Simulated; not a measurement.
## AlGaN2: moving Ga off its site

AlGaN2, P3m1, a = 3.145 Å, c = 5.097 Å (as given, not relaxed at this level: -0.4 GPa, forces to 0.08 eV/Å). The structure is a Materials Project entry; whether it is the stable form wasn't checked. The program: r2SCAN, PAW, 500 eV, Γ-centred 12×12×6 mesh on 4 atoms, Gaussian smearing 0.05 eV; no spin polarisation.

```
CELL_PARAMETERS angstrom
3.14528 0.00000 0.00000
-1.57264 2.72389 0.00000
0.00000 0.00000 5.09689
ATOMIC_POSITIONS crystal
Al 0.00000 0.00000 0.99926
Ga 0.66667 0.33333 0.49717
N 0.66667 0.33333 0.11180
N 0.00000 0.00000 0.62816
```

Atom 2 (Ga) moves by x along the unit vector (0.000, 0.000, 1.000), with its periodic images; all else is held. y is the free energy of the cell over the start, F the force along the path summed over the moved atoms.

| x (Å) | y (meV) | F (eV/Å) |
| --- | --- | --- |
| -0.200 | ? | ? |
| -0.150 | 278.7 | 4.03 |
| -0.100 | 117.4 | 2.47 |
| -0.050 | 28.2 | 1.14 |
| 0.000 | 0.0 | 0.02 |
| 0.050 | 23.2 | -0.92 |
| 0.100 | 89.1 | -1.69 |
| 0.150 | 190.0 | -2.32 |
| 0.175 | 251.3 | -2.58 |
| 0.200 | 318.7 | -2.81 |

Problem. Fit y = c1 x + c2 x² + c3 x³ to the energies of the other rows, give the force constant, and predict energy and force of the missing row.

Solution. Least squares on the rows shown. y = −30.394 x + 10415 x² − 11568 x³. The force constant is 2 c2 = 20.8 eV/Å² (for all images moving together, not for a lone atom). The force −dy/dx at the missing row is 5.58 eV/Å (computed 5.88). At x = -0.200 the fit asked for gives 515.2 meV. The run gave 525.1 meV, so the fit is 9.9 meV too low, 1.9 % of the span of the series, against an rms of 0.7 meV on the fitted rows. The row lies outside the fitted range. With a term in x⁴ added, a fit to the same known rows predicts 523.4 meV, so most of the miss is curvature that the known rows already hold.

The well is clearly lopsided: displacing Ga by 0.150 Å costs 278.7 meV towards negative x but only 190.0 meV towards positive x. The geometry explains this. Negative x drives Ga straight at the N below it on the same axis, so that bond shortens by the full displacement and the short-range repulsion between closed shells climbs steeply. Positive x stretches this bond and moves Ga towards the plane of the three N above, whose bonds lie at a steep angle to the path and shorten much less. The negative cubic coefficient expresses this asymmetry.

The repulsive wall stiffens faster than a cubic can follow, which is why the extrapolation falls short on the compressed side, and proportionally more in the force than in the energy, since differentiation gives the missing higher-order terms more weight. The force constant therefore describes only the bottom of the well. The softer side points towards a flattened Ga–N layer, as in polarity reversal of wurtzite nitrides, but the scan stops well before that geometry and gives no switching barrier.

Cost: 10 of the runs behind this (r2SCAN single point; inputs of 4 atoms) took 22 to 29 s of wall time each (median 27 s), on one thread of Arm Neoverse V2 or Intel Xeon at 2.5 GHz (Skylake/Cascade Lake). Launch command: `dft run input.yaml --threads 1 --pin off --max-ram 2560MiB --backend cpu --events-out ev --progress --plain --runs-dir out`. The hosts were shared, and the program was a development build.
